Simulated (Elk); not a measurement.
Compton profiles of LiMg (Cmmm)

```
Li Mg
1.0
     1.72462   -2.46195    0.00000
     1.72462    2.46195    0.00000
     0.00000    0.00000    4.88841
Li Mg
1 1
Direct
  0.00000 0.00000 0.00000
  0.50000 0.50000 0.50000
```

The conventional cell has a = 3.449 Å, b = 4.924 Å, c = 4.888 Å, α = 90.00°, β = 90.00°, γ = 90.00°. Li (atom 1) has 4 Mg at 2.99 Å and 4 Li at 3.01 Å as nearest neighbours. Mg (atom 2) has 4 Li at 2.99 Å and 4 Mg at 3.01 Å as nearest neighbours.

Computed, not measured; unless marked otherwise by LDA, all-electron APW+lo in Elk 11.2.3 with local patches, scalar-relativistic. k mesh 10×10×6, Fermi-Dirac smearing of 0.054 eV, RKmax 7.5. Cell and positions are as listed in the database, not relaxed. The structure is one entry of a database and needn't be the stable phase.

The momentum density of the 13 electrons in bands (cores left out) is summed up to 8 bohr⁻¹ and integrated over planes: J(p) = ∬ ρ(p) d²p⊥, in electrons a cell per bohr⁻¹, impulse approximation, no correlation correction.

Problem. What are the directional profiles (Cartesian directions)?

Solution. 

| p (bohr⁻¹) | J[x] | J[y] | J[z] |
| --- | --- | --- | --- |
| 0.00 | 5.515 | 5.474 | 5.542 |
| 0.25 | 5.083 | 5.201 | 5.125 |
| 0.50 | 3.902 | 3.791 | 3.784 |
| 0.75 | 2.292 | 2.300 | 2.347 |
| 1.00 | 1.988 | 1.995 | 1.998 |
| 1.25 | 1.702 | 1.707 | 1.704 |
| 1.50 | 1.435 | 1.434 | 1.437 |
| 1.75 | 1.187 | 1.192 | 1.190 |
| 2.00 | 0.974 | 0.969 | 0.969 |
| 2.25 | 0.789 | 0.786 | 0.788 |
| 2.50 | 0.633 | 0.635 | 0.633 |
| 2.75 | 0.507 | 0.507 | 0.507 |
| 3.00 | 0.409 | 0.410 | 0.410 |
| 3.25 | 0.331 | 0.329 | 0.329 |
| 3.50 | 0.266 | 0.265 | 0.265 |
| 3.75 | 0.213 | 0.215 | 0.215 |
| 4.00 | 0.173 | 0.173 | 0.173 |

Problem. How many electrons have |p| along the first direction under 4 bohr⁻¹?

Solution. Twice the area under J[x] is 12.28 (the cutoff trims the planes, and the coarse grid in p adds an error of a per cent or so) of 13; the rest lies at higher momentum, in the tails that orthogonality to the cores and any tightly bound shells give, or beyond the cutoff.

Caveats: this read-out of Elk was held against a second program or published values on a few crystals only; momentum cutoff trims the tails of tight shells; anisotropy of a metal carries mesh noise.

Timing: the Elk run behind this (2 atoms in its input, one SCF iteration) took 68 s of wall time on one thread of Arm Neoverse V2. Launch command: `OMP_NUM_THREADS=1 elk`. The host was shared, so the time is rough.
